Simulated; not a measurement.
# How much do the gradients of Na₆S₂ClO₈F depend on the method?

Cell: a structure deposited in the COD whose atoms were relaxed with PBE, the cell held.

```
CELL_PARAMETERS angstrom
0.00000 5.04000 5.04000
5.04000 0.00000 5.04000
5.04000 5.04000 0.00000
ATOMIC_POSITIONS crystal
Na 0.77664 0.22336 0.22336
Na 0.22336 0.77664 0.22336
Na 0.22336 0.77664 0.77664
Na 0.77664 0.22336 0.77664
Na 0.22336 0.22336 0.77664
Na 0.77664 0.77664 0.22336
S 0.25000 0.25000 0.25000
S 0.75000 0.75000 0.75000
Cl 0.50000 0.50000 0.50000
O 0.16432 0.16432 0.16432
O 0.49297 0.83568 0.83568
O 0.16432 0.16432 0.50703
O 0.83568 0.49297 0.83568
O 0.50703 0.16432 0.16432
O 0.83568 0.83568 0.83568
O 0.16432 0.50703 0.16432
O 0.83568 0.83568 0.49297
F 0.00000 0.00000 0.00000
```

Atoms are numbered from 1 in the order listed; like atoms form one site, named after its first atom.

First run. Level of theory: DFT, PBE, plane waves and PAW, scalar-relativistic, 420 eV cutoff, Γ-centred 4×4×4 k-points, Fermi–Dirac smearing 0.02 eV.

| site | atom | V_zz (10²¹ V/m²) | η |
| --- | --- | --- | --- |
| Na | 1 | -0.14 | 0.00 |
| O | 10 | 13.56 | 0.00 |

Second run. The same atoms and settings, except that the functional is r2SCAN and the cutoff is 500 eV.

(1) Given the first result, estimate the second.

Answers

(1) 

```json
{"site": "Na", "atom": "1", "V_zz": "-0.15", "η": "0.00", "change of V_zz": "-0.01"}
{"site": "O", "atom": "10", "V_zz": "14.00", "η": "0.00", "change of V_zz": "+0.44"}
```

The largest change of V_zz is on O, from 13.56 to 14.00. In per cent, |V_zz| changes by +3 on O (all sites that start above 0.5). Sites without a gradient aren't listed.

For the second run: The largest force is 0.6 eV/Å, so the atoms aren't at the calculated equilibrium and relaxing them would move these values.

Run times: of two timed runs behind this (inputs of 18 atoms), the shorter took 28 s of wall time and the longer 29 s, on one thread of Arm Neoverse V2. Launch command: `dft run input.yaml --threads 1 --pin off --max-ram 2560MiB --backend cpu --events-out ev --progress --plain --runs-dir out`. The hosts were shared, so the times are rough. The program was a development build.
